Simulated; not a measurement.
## MgSe: force along direction and energy change against displacement

Results calculated with an electronic-structure code, not measured. All atoms of one element of a crystal moved along a line, all else fixed, by plane-wave density functional theory with PAW datasets, free energies less that of the undisturbed cell, pressure positive in compression; scalar-relativistic.

The cell before atoms are moved (space group P6_3mc, No. 186):
```
cell vectors (Å)
   4.2215     0.0000     0.0000
  -2.1107     3.6559     0.0000
   0.0000     0.0000     6.8167
atoms (fractions of the cell vectors)
Mg  0.66670  0.33330  0.49830
Mg  0.33330  0.66670  0.99830
Se  0.66670  0.33330  0.87670
Se  0.33330  0.66670  0.37670
```

Settings of every row: functional PBE; dispersion none; spin none; wave cutoff 420 eV; k mesh 6x6x4; occupations gaussian; smearing width 0.05 eV; k shift 0x0x0; start as given; moved element Se; direction 0, 0, 1 Cartesian unit vector.

Limits: reference crystal is not relaxed; the cell comes from a prototype or a list of computed structures and needn't be the stable phase.

```
row  displacement (Å)  force along direction (eV/Å summed over the moved atoms)  energy change (eV a cell)  pressure (GPa)
  1              -0.1                                                    1.1752                     0.0562           1.354
  2            -0.075                                                    0.8452                      0.031           1.257
  3             -0.05                                                     0.544                     0.0137           1.188
  4            -0.025                                                    0.2702                     0.0036           1.145
  5                 0                                                     0.022                          0           1.126
  6             0.025                                                    -0.202                     0.0023           1.129
  7              0.05                                                    -0.403                     0.0099           1.151
  8             0.075                                                         ?                          ?               ?
  9            0.0875                                                   -0.6644                     0.0301           1.217
 10               0.1                                                   -0.7414                     0.0389           1.246
```

Question: what force along direction and energy change should row 8 give?

Worked fit of force along direction. Take t = displacement, in Å. The shown rows have t = -0.1, -0.075, -0.05, -0.025, 0, 0.025, 0.05, 0.0875, 0.1. Least squares give force along direction = 0.02171 − 9.5479 × t + 19.473 × t² eV/Å summed over the moved atoms; a straight line predicts inner rows, each left out in turn, worse (root mean square 0.071 against 0.0034 eV/Å summed over the moved atoms). The rows lie off it by 0.0040, -0.0021, -0.0038, -0.0024, 0.0003, 0.0028, 0.0040, 0.0002, -0.0030 (root mean square 0.0029 eV/Å summed over the moved atoms), a smooth pattern that one more power would take up: the form is only approximate. The withheld row has t = 0.075, so the fit gives 0.02171 − 9.5479 × (0.075) + 19.473 × (0.075)² = -0.5848 eV/Å summed over the moved atoms.

The calculation gave -0.5824 eV/Å summed over the moved atoms. The fit lies 0.0024 eV/Å summed over the moved atoms (0.13 % of the column's range) below it; its largest miss of a shown row is 0.0040 eV/Å summed over the moved atoms.

Worked fit of energy change. Take t = displacement, in Å. The shown rows have t = -0.1, -0.075, -0.05, -0.025, 0, 0.025, 0.05, 0.0875, 0.1. Least squares give energy change = −0.00012 − 0.0713 × t + 4.747 × t² eV a cell; a straight line predicts inner rows, each left out in turn, worse (root mean square 0.017 against 0.0015 eV a cell). The rows lie off it by 0.0017, -0.0009, -0.0016, -0.0010, 0.0001, 0.0012, 0.0017, 0.0001, -0.0013 (root mean square 0.0012 eV a cell), a smooth pattern that one more power would take up: the form is only approximate. The withheld row has t = 0.075, so the fit gives −0.00012 − 0.0713 × (0.075) + 4.747 × (0.075)² = 0.0212 eV a cell.

The calculation gave 0.0223 eV a cell. The fit lies 0.0011 eV a cell (4.9 % of the value, 2 % of the column's range) below it; its largest miss of a shown row is 0.0017 eV a cell.

The other values of row 8: pressure 1.191 GPa.
